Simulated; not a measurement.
**A plane-wave run on CaZn$_{2}$As$_{2}$**

input.yaml

```yaml
crystal:
  lattice:
    - [4.16020377, 0.0, 0.0]
    - [-2.08010188, 3.60284441, 0.0]
    - [0.0, 0.0, 7.00697463]
  atoms:
    - { symbol: As, position: [0.3333, 0.6667, 0.2583] }
    - { symbol: As, position: [0.6667, 0.3333, 0.7417] }
    - { symbol: Ca, position: [0.0, 0.0, 0.0] }
    - { symbol: Zn, position: [0.3333, 0.6667, 0.6303] }
    - { symbol: Zn, position: [0.6667, 0.3333, 0.3697] }
  symmetry: { tolerance: 0.0003 }
kpoints:
  mp_grid: { grid: [7, 7, 4], shift: [0, 0, 0] }
  band_path:
    path:
      - [0.0, 0.0, 0.0]
      - [0.5, 1.6e-07, 0.0]
      - [0.33333333, 0.33333349, 0.0]
      - [0.0, 0.0, 0.0]
      - [0.0, 0.0, 0.5]
      - [0.5, 1.6e-07, 0.5]
      - [0.33333333, 0.33333349, 0.5]
      - [0.0, 0.0, 0.5]
    npoints: 7
magnetization:
  noncollinear: true
  spin_orbit: true
scf:
  occupations: { method: fermi_dirac }
  lower_state_search: "off"
  max_iter: 200
hamiltonian:
  pseudopotentials: { kind: paw_fr }
  xc: pbe
basis:
  ecutwfc: 420
  fft_grid_basis: typed
output:
  forces: true
  stress: true
  eigenvalues: true
  bader: true
  populations: true
  elf: true
  write_potential: true
  volumetric_format: npy
  dos:
    e_range: [-12, 8]
    de: 0.05
    projected: { site_lists: { As: [As], Ca: [Ca], Zn: [Zn] } }
    method: { smearing: { sigma: 0.1, scheme: gaussian } }
checkpoint:
  read: saved_state
```

The run starts from an earlier solution of this cell. The state carries no moments; the state need not be the lowest.

Parts of the output:

```
Warning: the atoms were moved onto the symmetric positions of the space group found under crystal.symmetry.tolerance 3.0e-4 (fractional; no operation is sought that the atoms, as they stand in a round, miss by more than twice it, and no atom is moved by as much as it), and the run uses the moved positions.
Pseudopotentials: kind: paw_fr
Pseudopotential: As, paw_fr, valence charge 15, recommended cutoff 420 eV (normal), As.paw#standard-fr
Pseudopotential: Ca, paw_fr, valence charge 10, recommended cutoff 420 eV (normal), Ca.paw#standard-fr
Pseudopotential: Zn, paw_fr, valence charge 12, recommended cutoff 420 eV (normal), Zn.paw#standard-fr
Functional definition: PBE
  exchange = pbe_x(kappa = kappa, mu = beta*pi^2/3)
  correlation = pbe_c(beta = beta)
Crystal: 5 atoms, lattice volume = 105.025 Å³
Basis set: ecut = 420 eV, 2033 PW (Γ), exchange–correlation on 60×60×96 points (8 copies of the dense FFT grid, shifted against one another)
Bands: 78, of which v1, the nominal top of the filled ones, is band 64 counted from 1 (63 counted from 0)
Symmetry: 12 space group operations + 12 with time reversal
Magnetic group: BNS 164.86 (UNI 1316), of the structure as read, at distance tolerance 1.4e-3 Å
k-points: 28 of 196
Initial density: read from a saved state, or passed on in memory by an earlier SCF of this step, an earlier step, the calling program or the single point that the run made first
Functional: x = pbe(κ = 0.804, μ = 0.2195), c = pbe(β = 0.0667)
SCF iter   1: F=—  Δρ=1.99e-3  dr2=7.12e-4  dr2_m=0.00e0 (ungated)  |M|=0.00e0 ∫|m|=0.00e0 μB
SCF iter   2: F=—  Δρ=1.41e-3  dr2=3.12e-4  dr2_m=0.00e0 (ungated)  |M|=0.00e0 ∫|m|=0.00e0 μB
SCF iter   3: F=—  Δρ=3.07e-4  dr2=3.98e-5  dr2_m=0.00e0 (ungated)  |M|=0.00e0 ∫|m|=0.00e0 μB
SCF iter   4: F=—  Δρ=6.69e-5  dr2=4.36e-6  dr2_m=0.00e0 (ungated)  |M|=0.00e0 ∫|m|=0.00e0 μB
SCF iter   5: F=—  Δρ=2.18e-5  dr2=4.32e-7  dr2_m=0.00e0 (ungated)  |M|=0.00e0 ∫|m|=0.00e0 μB
SCF iter   6: F=-18170.9130 eV  Δρ=5.29e-6  dr2=3.80e-8  dr2_m=0.00e0 (ungated)  |M|=0.00e0 ∫|m|=0.00e0 μB
Magnetization: |M| = 0.0000 μB,  M = (+0.0000, +0.0000, +0.0000) μB
Absolute magnetization: 0.0000 μB (∫|m|)
  site 0: m = (+0.0000, +0.0000, +0.0000) μB, |m| = 0.0000 μB  (R = 1.04 Å)
  site 1: m = (+0.0000, +0.0000, +0.0000) μB, |m| = 0.0000 μB  (R = 1.04 Å)
  site 2: m = (+0.0000, +0.0000, +0.0000) μB, |m| = 0.0000 μB  (R = 1.24 Å)
  site 3: m = (+0.0000, +0.0000, +0.0000) μB, |m| = 0.0000 μB  (R = 1.04 Å)
  site 4: m = (+0.0000, +0.0000, +0.0000) μB, |m| = 0.0000 μB  (R = 1.04 Å)
Free energy (F): -18170.9130 eV
Harris-Foulkes:  -18170.9130 eV  (|F-HF|=2.92e-8)
Internal energy: -18170.9102 eV  (E = F + TS)
E sigma→0 (E₀):  -18170.9116 eV
Entropy (-TS):   -0.0028 eV (-0.563 meV/atom)
Fermi energy:    9.5895 eV
--- Forces (eV/Å), atoms counted from 1 ---
  atom   1  As     0.0000     0.0000    -0.0737
  atom   2  As     0.0000     0.0000     0.0737
  atom   3  Ca     0.0000     0.0000     0.0000
  atom   4  Zn     0.0000     0.0000     0.0254
  atom   5  Zn     0.0000     0.0000    -0.0254
--- Stress (GPa, compression-positive) ---
        1.2073       0.0000       0.0000
        0.0000       1.2073       0.0000
        0.0000       0.0000       0.8739
  P = ⅓ Tr σ = 1.0961 GPa (10.961 kbar)
--- Löwdin populations: 5 sites ---
  site symbol       q [e]
     0     As     16.6075
     1     As     16.6075
     2     Ca      8.4174
     3     Zn     10.8049
     4     Zn     10.8049
  spilling = 0.0118 (of n_electrons = 64.0000)
--- Bader charges: 5 sites ---
  site symbol  charge [e]  shift [e]  m_x [muB]  m_y [muB]  m_z [muB]
     0     As     -1.1776     0.0025     0.0000     0.0000     0.0000
     1     As     -1.1776     0.0025     0.0000     0.0000     0.0000
     2     Ca      1.3845     0.0001     0.0000     0.0000     0.0000
     3     Zn      0.4853     0.0026     0.0000     0.0000     0.0000
     4     Zn      0.4853     0.0026     0.0000     0.0000     0.0000
```

Absolute energies hang on the potentials; compare differences alone.

Origin: a database entry at a rescaled volume.

Time and hardware: the run behind this (5 atoms in its input) took 2 min (wall time) on 2 threads (processor not recorded). The program was a development build.
